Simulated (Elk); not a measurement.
## Doping LiHPd through the nuclear charge of Pd

Fractional nuclear charges stand for the mean of neighbouring elements (the virtual-crystal approximation); no such atom exists.

The cell is held:

```
cell (Å)
  2.7795 0.0000 0.0000
  0.0000 2.7795 0.0000
  0.0000 0.0000 3.9043
atom  nuclear charge  fractional position
  1  3.00  0.5000 0.5000 0.5000
  2  1.00  0.5000 0.5000 0.0000
  3  46.00  0.0000 0.0000 0.0000
```

The cell is Materials Project entry mp-1018133, used as a structure alone.

All numbers are PBE results (scalar-relativistic) from Elk 11.2.3 (with local patches), with a Γ-centred 11×11×8 k mesh, Fermi–Dirac smearing of 0.054 eV, R·Kmax = 7.5, lmax = 8, sphere radii Li 1.58, H 1.23, Pd 2.29 bohr, no spin polarisation. Methods: all-electron APW+lo with Dirac cores.

Elk's basis wasn't converged run by run.

Atom 3 changes charge, and the electrons follow. A fractional atom takes the basis of the next heavier element. N(EF) comes from the interpolated density of states, gaps from the mesh and a band path.

```
                              charges  gap (eV)  N(EF), interpolated DOS (states/eV/atom)  sphere electrons − Z, atom 3  interstitial electrons
                        45.70 (Rh–Pd)      0.00                                      0.15                             ?                   2.996
                           46.00 (Pd)      0.00                                      0.14                        -1.682                   2.973
                        46.30 (Pd–Ag)      0.00                                      0.21                        -1.680                   2.968
                        46.40 (Pd–Ag)      0.00                                      0.25                        -1.678                   2.965
                        46.49 (Pd–Ag)      0.00                                      0.26                        -1.675                   2.961
host + 0.49 e on a uniform background      0.00                                      0.23                        -1.565                   3.298
```

Question: Give the missing entry: row "45.70 (Rh–Pd)", column "sphere electrons − Z, atom 3".

Answer: -1.706.

Cost: 6 timed runs behind this (inputs of 3 atoms) needed 92 s to 1.8 min of wall time each (median 96 s), on one thread of AMD EPYC 7R43 (Zen 3). Launch command: `OMP_NUM_THREADS=1 elk`. The machines were shared with other jobs, which can slow a run.
